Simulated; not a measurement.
**TiNi under changes of volume**

One of the cells (13.403 Å³/atom); the others are scaled copies at fixed shape and fractional positions:

```
CELL_PARAMETERS angstrom
2.73580 0.00000 0.00000
0.00000 2.73580 0.00000
0.00000 0.00000 3.58141
ATOMIC_POSITIONS crystal
Ni 0.00000 0.00000 0.00000
Ti 0.50000 0.50000 0.50000
```

The cell comes from a database or a generator and needn't be the stable form of this composition.

| Quantity | Value |
| --- | --- |
| Program | unnamed code |
| Functional | r2SCAN |
| Potentials or basis | all-electron LAPW, scalar-relativistic |
| Cutoff | 269 eV (chosen from the basis error) |
| Basis error allowed | 0.001 eV/atom |
| k mesh | 10 × 10 × 8 |
| Occupations | fermi-dirac, width 0.05 eV |
| Spin | collinear spin, ferromagnetic start |
| Starting moments | [1.0, 1.0] μB |

```csv
volume (Å³/atom),energy over the lowest point (meV/atom),pressure (GPa),moment (μB per cell)
12.599,13.61,8.1,0.44
12.867,3.60,4.1,0.47
13.135,0.00,0.5,0.50
13.403,2.16,-2.7,0.54
13.671,9.44,-5.6,0.59
13.939,?,?,?
14.207,37.02,-10.3,0.72
```

Question: What does the run at 13.939 Å³/atom give?

Answer: Energy over the lowest point 21.24 meV/atom; pressure -8.1 GPa; moment 0.65 μB per cell.

Worked out: A Birch-Murnaghan fit of order 3 (a polynomial in V^(-2/3)) to the other rows has its minimum at 13.16 Å³/atom with B0 = V·E''(V) = 166 GPa and B' = 4.8 at fixed shape and positions, which overstates the stiffness. It gives 21.21 meV/atom at 13.939 Å³/atom, against the run's 21.24, and -dE/dV = -8.3 GPa, against -8.1. A parabola through the other rows of the moment, of slope 0.238 μB per Å³/atom there, gives 0.65 μB, against the run's 0.65.

Energies are extrapolated to zero smearing.

Time and hardware: 7 timed runs behind this (r2SCAN single point; inputs of 2 atoms) took 40 to 54 s of wall time each (median 44 s), on 2 threads of Arm Neoverse V2. Launch command: `dft run input.yaml --threads 2 --pin off --max-ram 6144MiB --backend cpu --events-out ev --progress --plain --runs-dir out`. The hosts were shared, so the times are rough. The program was a development build.
